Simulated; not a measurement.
Level of theory: DFT PBE, scalar-relativistic, plane waves, PAW, and for the lanthanide a 4f-in-core norm-conserving potential. All cells share a 770 eV cutoff and Γ-centred k meshes spaced at most about 0.3 Å⁻¹ (2π included). No spin polarisation.

Temperature and zero-point effects are left out.

Question: Which of these relaxed structures of RbErSe2 is the lowest in energy?
A.

```xyz
8
Lattice="4.1429 0.0000 0.0000 0.0000 6.1086 0.0000 0.0000 0.0000 9.6893" Properties=species:S:1:pos:R:3 pbc="T T T"
Rb    2.0715    3.0543    3.8506
Rb    0.0000    0.0000    5.8387
Er    2.0715    3.0543    8.6155
Er    0.0000    0.0000    1.0738
Se    2.0715    0.0000    2.9381
Se    0.0000    3.0543    0.9269
Se    2.0715    0.0000    8.7624
Se    0.0000    3.0543    6.7512
```

B.

```xyz
8
Lattice="5.2511 0.0000 0.0000 0.0000 5.2511 0.0000 0.0000 0.0000 11.0280" Properties=species:S:1:pos:R:3 pbc="T T T"
Rb    0.0000    2.6256    3.9459
Rb    2.6256    0.0000    7.0821
Er    0.0000    2.6256    9.9788
Er    2.6256    0.0000    1.0492
Se    0.0000    2.6256    7.4104
Se    2.6256    0.0000    3.6176
Se    0.0000    0.0000    0.0000
Se    2.6256    2.6256    0.0000
```

C.

```xyz
4
Lattice="2.1027 1.2140 7.9814 -2.1027 1.2140 7.9814 0.0000 -2.4280 7.9814" Properties=species:S:1:pos:R:3 pbc="T T T"
Rb    0.0000    0.0000    0.0000
Er    0.0000    0.0000   11.9721
Se    0.0000    0.0000    5.5373
Se    0.0000    0.0000   18.4070
```

D.

```xyz
4
Lattice="4.1806 0.0000 0.0000 -2.0903 3.6205 0.0000 0.0000 0.0000 8.1715" Properties=species:S:1:pos:R:3 pbc="T T T"
Rb    0.0000    0.0000    4.0857
Er    0.0000    0.0000    0.0000
Se    0.0000    2.4137    1.5705
Se    2.0903    1.2068    6.6010
```

Answer: C. The next of these, D, lies 31 meV/atom higher. Forms: C R-3m; D P-3m1; A Pmmn; B P4/nmm. Counting Se atoms around Er and Rb (those within 1.25 times the shortest such distance or 1.15 times the sum of covalent radii, 1.27 where that leaves under three; a plus sign parts nearer from farther groups): C has Rb 6, Er 6; D has Rb 6, Er 6; A has Rb 2+4, Er 6; B has Rb 5, Er 1+4. Origin: A, B and D, invented; C, reached from a measured cell (COD), among other starts.

Cells relaxed within their symmetry can be saddle points. Some types were kept out of the candidates beforehand, so the set may lack a known form.

The lanthanide is trivalent by construction, without f bands, f moments or other valences.
